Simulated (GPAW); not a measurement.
# C (Fd-3m) in GPAW: notebook

One crystal, C, is run at these levels: PBE, LDA, r2SCAN; tasks: band structure, equation of state.

All numbers are computed with GPAW 26.7.0; they aren't measurements. Logs are shortened: lines on timing, memory, paths and dates and some standing lists are left out, and cuts for length are marked. The log counts tension as positive stress, the text compression.

**What was measured.**

From “Equation of state of cubic boron nitride at high pressures and temperatures”, 2007, arxiv:cond-mat/0702656, for a bulk crystal of C: bulk modulus 442 ± 5 GPa; bulk modulus 444.8 ± 0.8 GPa.

The results are compared with them further down.

**1. Starting point**

Symmetry: Fd-3m, No. 227, cubic system. Conventional cell: a = 3.567 Å, b = 3.567 Å, c = 3.567 Å, α = 90.00°, β = 90.00°, γ = 90.00°. C (site symmetry -43m) has 4 C at 1.54 Å as nearest neighbours.

This isn't the form of C at room conditions, which is graphite.

**2. Band structure, PBE**

Contents of run.py:

```python
from ase.dft.bandgap import bandgap
from ase.io import read, write
from gpaw import GPAW

atoms = read('POSCAR')

calc = GPAW(mode='fd',
            h=0.16,
            xc='PBE',
            kpts={'size': (10, 10, 10), 'gamma': True},
            occupations={'name': 'fermi-dirac', 'width': 0.05},
            nbands=11,
            convergence={'density': 1e-05, 'energy': 1e-05},
            maxiter=150,
            txt='gpaw.txt')
atoms.calc = calc
energy = atoms.get_potential_energy()
forces = atoms.get_forces()
calc.write('gs.gpw')
write('result.traj', atoms)
print(f'Energy: {energy:.6f} eV')
print('Forces (eV/A):')
print(forces.round(4))
print('Fermi level:', round(calc.get_fermi_level(), 4), 'eV')
print(f'Gap: {bandgap(calc)[0]:.4f} eV, direct: {bandgap(calc, direct=True)[0]:.4f} eV')

path = atoms.cell.bandpath('GXWKGLUWLK,UX', npoints=100, eps=1e-4)
bs_calc = calc.fixed_density(kpts=path, symmetry='off', nbands=18,
                             convergence={'bands': 'CBM+6.0', 'eigenstates': 1e-6}, txt='bands.txt')
bs = bs_calc.band_structure()
bs.write('bs.json')
print(f'Gap on the path: {bandgap(bs_calc)[0]:.4f} eV')
```

Contents of POSCAR:

```
C
1.0
    0.0000000000      1.7833700000      1.7833700000
    1.7833700000      0.0000000000      1.7833700000
    1.7833700000      1.7833700000      0.0000000000
C
2
Direct
    0.7500000000      0.7500000000      0.7500000000
    0.5000000000      0.5000000000      0.5000000000
```

Potentials or basis: GPAW PAW data sets (gpaw-data 1.2.1), fd.

Command:

```console
$ OMP_NUM_THREADS=1 python run.py
```

gpaw.txt:

```text
__  _  _
 | _ |_)|_||  |
 |__||  | ||/\| - 26.7.0

Input parameters:
  mode=FD(),
  convergence={'density': 1e-05, 'energy': 1e-05},
  h=0.16,
  kpts=MonkhorstPack(size=(10, 10, 10), gamma=True),
  maxiter=150,
  nbands=11,
  occupations=Occupations(name='fermi-dirac', width=0.05),
  xc=XC(name='PBE')

Diagonalizing LCAO Hamiltonian
Converting LCAO to fd mode

          C
       C

Atoms  # Å, Bohr magnetons
|   | symbol |        x |        y |        z |    initial magnetic moments |
|---|--------|----------|----------|----------|-----------------------------|
| 0 |      C | 2.675055 | 2.675055 | 2.675055 | ( 0.0000,  0.0000,  0.0000) |
| 1 |      C | 1.783370 | 1.783370 | 1.783370 | ( 0.0000,  0.0000,  0.0000) |

Unit cell  # Å
| periodic |        x |        y |        z |  lengths |    angles |
|----------|----------|----------|----------|----------|-----------|
|      yes | 0.000000 | 1.783370 | 1.783370 | 2.522066 | 60.000000 |
|      yes | 1.783370 | 0.000000 | 1.783370 | 2.522066 | 60.000000 |
|      yes | 1.783370 | 1.783370 | 0.000000 | 2.522066 | 60.000000 |

Number of symmetries: 24
Symmetry operations  # r_c * U_cc + t_c -> r_c
|    | kind |            matrix            |
|----|------|------------------------------|
|  0 |  E   |  1, 0, 0,  0, 1, 0,  0, 0, 1 |
|  1 |  σ   |  1, 0, 0,  0, 0, 1,  0, 1, 0 |
|  2 |  σ   |  1, 0,-1,  0, 1,-1,  0, 0,-1 |
|  3 |  C3  |  1, 0,-1,  0, 0,-1,  0, 1,-1 |
|  4 |  C3  |  1,-1, 0,  0,-1, 1,  0,-1, 0 |
|  5 |  σ   |  1,-1, 0,  0,-1, 0,  0,-1, 1 |
|  6 |  σ   |  0, 1, 0,  1, 0, 0,  0, 0, 1 |
|  7 |  C3  |  0, 1, 0,  0, 0, 1,  1, 0, 0 |
|  8 |  C2  |  0, 1,-1,  1, 0,-1,  0, 0,-1 |
|  9 |  S4  |  0, 1,-1,  0, 0,-1,  1, 0,-1 |
| 10 |  C3  |  0, 0, 1,  1, 0, 0,  0, 1, 0 |
| 11 |  σ   |  0, 0, 1,  0, 1, 0,  1, 0, 0 |
| 12 |  S4  |  0, 0,-1,  1, 0,-1,  0, 1,-1 |
| 13 |  C3  |  0, 0,-1,  0, 1,-1,  1, 0,-1 |
| 14 |  S4  |  0,-1, 1,  1,-1, 0,  0,-1, 0 |
| 15 |  C2  |  0,-1, 1,  0,-1, 0,  1,-1, 0 |
| 16 |  C3  |  0,-1, 0,  1,-1, 0,  0,-1, 1 |
| 17 |  S4  |  0,-1, 0,  0,-1, 1,  1,-1, 0 |
| 18 |  S4  | -1, 1, 0, -1, 0, 1, -1, 0, 0 |
| 19 |  C3  | -1, 1, 0, -1, 0, 0, -1, 0, 1 |
| 20 |  C3  | -1, 0, 1, -1, 1, 0, -1, 0, 0 |
| 21 |  S4  | -1, 0, 1, -1, 0, 0, -1, 1, 0 |
| 22 |  σ   | -1, 0, 0, -1, 1, 0, -1, 0, 1 |
| 23 |  C2  | -1, 0, 0, -1, 0, 1, -1, 1, 0 |

BZ-sampling:
  Number of BZ points: 1000
  Number of IBZ points: 47

  Monkhorst-Pack size: [10, 10, 10]
  Monkhorst-Pack shift: [0.05, 0.05, 0.05]

K-points  # in reciprocal-cell coordinates
|     |                                coordinates |     weight |
|-----|--------------------------------------------|------------|
|   0 | (  0.00000000,   0.00000000,   0.00000000) | 0.00100000 |
|   1 | (  0.10000000,   0.10000000,   0.00000000) | 0.00600000 |
|   2 | (  0.10000000,   0.10000000,   0.10000000) | 0.00800000 |
|   3 | (  0.20000000,   0.10000000,   0.10000000) | 0.01200000 |
|   4 | (  0.20000000,   0.20000000,   0.00000000) | 0.00600000 |
|   5 | (  0.20000000,   0.20000000,   0.10000000) | 0.02400000 |
|   6 | (  0.20000000,   0.20000000,   0.20000000) | 0.00800000 |
|   7 | (  0.30000000,   0.20000000,   0.10000000) | 0.02400000 |
|   8 | (  0.30000000,   0.20000000,   0.20000000) | 0.02400000 |
|   9 | (  0.30000000,   0.30000000,   0.00000000) | 0.00600000 |
| ... |                                            |            |
|  46 | (  0.50000000,   0.50000000,   0.50000000) | 0.00400000 |

Uniform wave function grid shape: (np.int64(12), np.int64(12), np.int64(12))
Spin-components: 1 (collinear spins)
Bands:           11
Projectors:      10
Spin-degeneracy: 2
Datatype:        complex128

Parallelization:
  kpt:    1
  domain: 1
  band:   1

Density:
  Valence electrons: 8.0
  Components: 1
  Grid points: [12 12 12]
  Charge: 0.0  # |e|

Potential:
  Grid points: [12 12 12]

species:
  C:
    name:    Carbon
    Z:       6.0
    valence: 4
    core:    2
    charge:  0.0  # [|e|]
    compensation charges:
      type: gauss
      rc: 0.20  # [Å]
      lmax: 2
    cutoffs:
      filter: 1.14  # [Å]
      core: 1.14  # [Å]
    projectors
    | kind |    occ | energy [eV] | rcut [Å] |
    |------|--------|-------------|----------|
    |   2s |  2.000 |     -13.751 |    0.635 |
    |   2p |  2.000 |      -5.284 |    0.635 |
    |    s |        |      13.461 |    0.635 |
    |    p |        |      21.927 |    0.635 |
    |    d |        |       0.000 |    0.635 |

    Using partial waves for C as LCAO basis

Reference energy: -2055.256231  # eV

eigensolver:
  PPCG
  Converge bands: occupied
  niter=2

density mixing:
  MSR1-Mixer
  Pratt-step length: 0.05
  Maximum mixing coefficient: 0.75
  Old densities: 10
  SVD Regularization: 0.005
  Good broyden scale: 1.0
  Trust region scale: 1.0
  Backstep threshold: 4.0
  History deletion threshold: 6.0
  Fourier metric: weight=20.0, sigma=0.015

occupation numbers:
  Fermi-Dirac:
    width: 0.0500  # eV

FastPoissonSolver using
    Stencil: 12*3+1=37 point O(h^6) finite-difference Laplacian
    FFT axes: [np.int64(0), np.int64(1), np.int64(2)]
    FST axes: []

xc functional:
  name: PBE with 2 nearest neighbor stencil
interpolation: tri-quintic # 5. degree polynomial

convergence criteria:
- Maximum integral of absolute [dens]ity change: 1e-05 electrons / valence electron
- Maximum [total energy] change in last 3 cyles: 1e-05 eV / valence electron
- Maximum integral of absolute [eigenst]ate change: 4e-08 eV^2 / valence electron
maximum number of iterations: 150

SCF iterations
|iter     | |      energy | eigst |  dens |
|---------|-|-------------|-------|-------|
|iter:   1| |  -18.658530 | +0.93 |       |
|iter:   2| |  -18.621467 | -0.68 | -0.81 |
|iter:   3| |  -18.175815 | -0.73 | -0.83 |
|iter:   4| |  -18.178513 | -1.81 | -1.50 |
|iter:   5| |  -18.179986 | -3.19 | -2.05 |
|iter:   6| |  -18.180000 | -4.42 | -2.97 |
|iter:   7| |  -18.180004c| -5.69 | -3.57 |
|iter:   8| |  -18.180007c| -6.30 | -3.89 |
|iter:   9| |  -18.180007c| -7.84c| -5.28c|

Converged in 9 steps
Energy contributions relative to reference atoms: (reference = -2055.256231)

Energy contributions:
  Kinetic:          16.666728
  Coulomb:         -16.033500
  Zero:              0.342854
  External:          0.000000
  Xc:              -19.156089
  Entropy:          -0.000000
  Spinorbit:         0.000000
  ----------------------------
  Free energy:     -18.180007
  Extrapolated:    -18.180007

dipole moment: (2.146489, 2.146489, 2.146489)  # |e|*Ang

Fermi level: 13.885
Eigenvalues  # (at kpt = [0.000, 0.000, 0.000])
| band index |      eig [eV] | occ [0-2] |
|------------|---------------|-----------|
|          0 |        -9.417 |     2.000 |
|          1 |        12.044 |     2.000 |
|          2 |        12.044 |     2.000 |
|          3 |        12.051 |     2.000 |
|          4 |        17.638 |     0.000 |
|          5 |        17.638 |     0.000 |
|          6 |        17.647 |     0.000 |
|          7 |        25.400 |     0.000 |
|          8 |        31.369 |     0.000 |
|          9 |        39.545 |     0.000 |
|         10 |        39.580 |     0.000 |

Gap: 4.177 eV
Transition (v -> c):
  (s=0, k=0, n=3, [0.00, 0.00, 0.00]) -> (s=0, k=24, n=4, [0.40, 0.40, 0.00])
Direct/indirect transitions are different
Direct gap: 5.587 eV
Transition at: (s=0, k=0, n=3, [0.00, 0.00, 0.00])

Forces  # eV/Ang
|        x |       y |       z |
|----------|---------|---------|
| -0.00000 | 0.00000 | 0.00000 |  # C    0
| -0.00000 | 0.00000 | 0.00000 |  # C    1

# Writing to gs.gpw (mode='')
```

Wall time 27 s (1 thread of Arm Neoverse V1, shared host); peak memory 0.22 GiB.

What came out:

```yaml
Free_energy: -18.1800 eV
Band_gap_on_the_k_mesh: 4.18 eV, indirect (least direct gap 5.59 eV)
Band_gap_along_the_path: 4.14 eV, indirect (least direct gap 5.59 eV)
```

Levels at the corners of the path, in eV from the valence-band top:
```
point  band 1  band 2  band 3  band 4  band 5  band 6  band 7
    Γ  -21.47   -0.01   -0.01    0.00    5.59    5.59    5.60
    X  -12.76  -12.76   -6.30   -6.30    4.76    4.77   16.78
    W  -11.97  -11.97   -8.32   -8.32   10.62   10.62   12.31
    K  -12.97  -11.73   -9.31   -5.37    5.68   10.75   14.35
    Γ  -21.47   -0.01   -0.01    0.00    5.59    5.59    5.60
    L  -15.69  -13.37   -2.80   -2.80    8.45    8.45    8.85
    U  -12.97  -11.73   -9.31   -5.37    5.68   10.75   14.35
    W  -11.97  -11.97   -8.32   -8.32   10.62   10.62   12.31
    L  -15.69  -13.37   -2.80   -2.80    8.45    8.45    8.85
    K  -12.97  -11.73   -9.31   -5.37    5.68   10.75   14.35
    U  -12.97  -11.73   -9.31   -5.37    5.68   10.75   14.35
    X  -12.76  -12.76   -6.30   -6.30    4.76    4.77   16.78
```

Caveat: the real-space grid adds noise to forces. As with any semilocal functional, this PBE gap is likely too small.

**3. Equation of state, LDA**

Contents of run.py:

```python
from ase.eos import EquationOfState
from ase.io import Trajectory, read
from ase.units import GPa
from gpaw import GPAW, PW

atoms = read('POSCAR')

traj = Trajectory('eos.traj', 'w')
volumes, energies = [], []
for x in [0.94, 0.96, 0.98, 1.0, 1.02, 1.04, 1.06]:
    a = atoms.copy()
    a.set_cell(atoms.cell * x**(1 / 3), scale_atoms=True)
    calc = GPAW(mode=PW(800),
                xc='LDA',
                kpts={'size': (10, 10, 10), 'gamma': True},
                occupations={'name': 'fermi-dirac', 'width': 0.05},
                nbands=11,
                convergence={'density': 1e-05, 'energy': 1e-05},
                maxiter=150,
                txt=f'eos-{x:.2f}.txt')
    a.calc = calc
    energies.append(a.get_potential_energy(force_consistent=True))
    volumes.append(a.get_volume())
    p = -a.get_stress()[:3].mean() / GPa
    calc.write(f'eos-{x:.2f}.gpw')
    traj.write(a)
    print(f'{x:.2f} {volumes[-1]:10.4f} A^3 {energies[-1]:14.6f} eV {p:9.3f} GPa', flush=True)

v0, e0, B = EquationOfState(volumes, energies, eos='birchmurnaghan').fit()
print(f'V0 = {v0:.4f} A^3, E0 = {e0:.6f} eV, B0 = {B / GPa:.2f} GPa')
```

POSCAR is that of step 2.

Potentials or basis: the program's PAW data sets (release 1.2.1) made for this functional, pw.

Command:

```console
$ OMP_NUM_THREADS=1 python run.py
```

Run time: 54 s. Hardware: 1 thread of Arm Neoverse V1, shared host; peak memory 0.18 GiB.

The run converged. Its results:

| Property | Result |
| --- | --- |
| Equilibrium volume | 5.51 Å³/atom |
| Bulk modulus | 468 GPa |
| Pressure derivative of the bulk modulus | 3.7 |

Energy against volume, from the lowest point:
```
volume (Å³/atom)  energy (meV/atom)
           5.332               8.62
           5.445               0.66
           5.558               0.00
           5.672               5.86
           5.785              17.66
           5.899              34.95
           6.012              57.09
```

**4. Equation of state, r2SCAN**

Changes to run.py since step 3:

```diff
@@ -1,3 +1,4 @@
 from ase.eos import EquationOfState
-from ase.io import Trajectory, read
+from ase.io import Trajectory
+from ase.spacegroup import crystal
 from ase.units import GPa
@@ -5,3 +6,8 @@
 
-atoms = read('POSCAR')
+# C 8a
+atoms = crystal(['C'],
+                basis=[[0.25, 0.25, 0.25]],
+                spacegroup=227, setting=1,  # Fd-3m
+                cellpar=[3.56674, 3.56674, 3.56674, 90.0, 90.0, 90.0],
+                primitive_cell=True)
 
@@ -13,3 +19,3 @@
     calc = GPAW(mode=PW(800),
-                xc='LDA',
+                xc='MGGA_X_R2SCAN+MGGA_C_R2SCAN',
                 kpts={'size': (10, 10, 10), 'gamma': True},
```

Potentials or basis: GPAW PAW data sets (gpaw-data 1.2.1), pw.

Command:

```console
$ OMP_NUM_THREADS=1 python run.py
```

What it wrote:

```text
__  _  _
 | _ |_)|_||  |
 |__||  | ||/\| - 26.7.0

Input parameters:
  mode=PW(ecut=800.0),
  convergence={'density': 1e-05, 'energy': 1e-05},
  kpts=MonkhorstPack(size=(10, 10, 10), gamma=True),
  maxiter=150,
  nbands=11,
  occupations=Occupations(name='fermi-dirac', width=0.05),
  xc=XC(name='MGGA_X_R2SCAN+MGGA_C_R2SCAN')

Diagonalizing LCAO Hamiltonian
Converting LCAO to pw mode

          C
       C

Atoms  # Å, Bohr magnetons
|   | symbol |        x |        y |        z |    initial magnetic moments |
|---|--------|----------|----------|----------|-----------------------------|
| 0 |      C | 0.873482 | 0.873482 | 0.873482 | ( 0.0000,  0.0000,  0.0000) |
| 1 |      C | 0.000000 | 0.000000 | 0.000000 | ( 0.0000,  0.0000,  0.0000) |

Unit cell  # Å
| periodic |        x |        y |        z |  lengths |    angles |
|----------|----------|----------|----------|----------|-----------|
|      yes | 0.000000 | 1.746964 | 1.746964 | 2.470581 | 60.000000 |
|      yes | 1.746964 | 0.000000 | 1.746964 | 2.470581 | 60.000000 |
[... 148 lines left out ...]

Converged in 8 steps
Energy contributions relative to reference atoms: (reference = -2055.256231)

Energy contributions:
  Kinetic:          20.919751
  Coulomb:         -18.467704
  Zero:              0.029910
  External:          0.000000
  Xc:              -22.114883
  Entropy:          -0.000000
  Spinorbit:         0.000000
  ----------------------------
  Free energy:     -19.632925
  Extrapolated:    -19.632925

dipole moment: (-8.795302, -8.795302, -8.795302)  # |e|*Ang

Fermi level: 13.991
Eigenvalues  # (at kpt = [0.000, 0.000, 0.000])
| band index |      eig [eV] | occ [0-2] |
|------------|---------------|-----------|
|          0 |       -10.449 |     2.000 |
|          1 |        13.100 |     2.000 |
|          2 |        13.100 |     2.000 |
|          3 |        13.100 |     2.000 |
|          4 |        19.145 |     0.000 |
|          5 |        19.145 |     0.000 |
|          6 |        19.145 |     0.000 |
|          7 |        28.467 |     0.000 |
|          8 |        34.405 |     0.000 |
|          9 |        41.219 |     0.000 |
|         10 |        41.518 |     0.000 |

Gap: 4.528 eV
Transition (v -> c):
  (s=0, k=0, n=3, [0.00, 0.00, 0.00]) -> (s=0, k=24, n=4, [0.40, 0.40, 0.00])
Direct/indirect transitions are different
Direct gap: 6.045 eV
Transition at: (s=0, k=0, n=3, [0.00, 0.00, 0.00])

Stress tensor  # eV/Ang^3
|         x |         y |         z |
|-----------|-----------|-----------|
| -0.172183 | -0.000000 |  0.000000 |
| -0.000000 | -0.172183 |  0.000000 |
|  0.000000 |  0.000000 | -0.172183 |

# Writing to eos-0.94.gpw (mode='')
```

It took 2.6 min on 1 thread of Arm Neoverse V1, shared host; peak memory 0.28 GiB.

Results:

```
Equilibrium volume : 5.64 Å³/atom (rough: see the caveat)
Bulk modulus       : 451 GPa (rough)
```

Energy against volume, from the lowest point:
| volume (Å³/atom) | energy (meV/atom) |
| --- | --- |
| 5.332 | 26.49 |
| 5.445 | 10.29 |
| 5.558 | 1.72 |
| 5.672 | 0.00 |
| 5.785 | 4.56 |
| 5.899 | 14.88 |
| 6.012 | 30.34 |

Caveat: the PAW data sets were made with another functional, which shifts forces and pressure a little.

(Continued in part 2 of 2.)
